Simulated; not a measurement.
# A point defect in MgS

The calculation used DFT PBE, scalar-relativistic, plane waves, PAW. (420 eV cutoff, 2×2×2 k-mesh, shifted by half a step, Gaussian smearing of 0.01 eV, collinear spin in charge +1 alone)

Host crystal, relaxed:

```xyz
2
Lattice="0.0000 2.6149 2.6149 2.6149 0.0000 2.6149 2.6149 2.6149 0.0000" Properties=species:S:1:pos:R:3 pbc="T T T"
Mg    0.0000    0.0000    0.0000
S     2.6149    2.6149    2.6149
```

Supercell of 32 atoms, rows in host cell vectors: -1 -1 3; -1 -1 -1; 3 -1 -1. Atoms relax at the host's cell, keeping the symmetry that the supercell leaves at the site. The cell is small, so energies carry finite-size errors of tenths of an eV. The host's Kohn–Sham gap is 2.76 eV. Atoms are taken from and returned to the elements' standard states. Charged cells are corrected for image charges with the computed static dielectric tensor (mean 16.4) and aligned with the host's potential at far atoms (alignment terms reach 0.70 eV; the program doubts the alignment in some charges, where it is up to 0.70 eV). No band-filling term is added, and the Fermi level counts from the host's valence band top.

Spin-orbit coupling is left out, which matters for the bands and energies of heavy elements.

The defect is a foreign atom on a Mg site at (0.000, 0.000, 0.000) of the host cell.

| charge | E_f at the valence band top (eV) | over the neutral state (eV) | moment (μB) | largest move (Å) | atoms near the site |
| --- | --- | --- | --- | --- | --- |
| +2 | 2.54 | -0.37 | 0.00 | 0.06 | 6 S at 2.64 Å |
| +1 | 2.64 | -0.27 | 0.50 | 0.10 | 6 S at 2.71 Å |
| 0 | 2.91 | 0.00 | 0.00 | 0.16 | 6 S at 2.77 Å |

Among the charges computed the stable one is +2 at the valence band top, changing to +1 at 0.09 eV, changing to 0 at 0.27 eV. In charge +1 the cell has partly filled bands: a level of the defect may be part filled, the carrier may sit in the host's bands, or levels may cross between the k points, so transitions that involve it are doubtful. Fractional moments come from partly filled bands of the small cell.

Question: Which element is it? Judge by the nearest distance in charge 0 and covalent radii.
A. Pb
B. Be
C. N
D. H
E. Si

Answer: A. The nearest neighbour is S at 2.77 Å, and the summed covalent radii with S are 2.01 Å for Be, 1.36 Å for H, 1.76 Å for N, 2.51 Å for Pb, 2.16 Å for Si, so Pb fits best. Bonds can miss such sums by a tenth of an ångström or more.

Time and hardware: 7 of the runs behind this took 3.5 to 25 s of wall time each (median 7.4 s), on 1 to 10 threads of Arm Neoverse V1 or Intel Xeon Platinum 8259CL (Skylake/Cascade Lake), where recorded. For example: PBE single point, 6.3 s on 4 threads; PBE relaxation (3 runs), 7.4 to 13 s each on 4 threads. Launch command of the longest: `dft run input.yaml --threads 10 --pin off --max-ram 40960MiB --backend cpu --events-out ev --progress --plain --runs-dir out`. Each time covers all that its run computed. Some machines were shared with other jobs. The program was a development build.
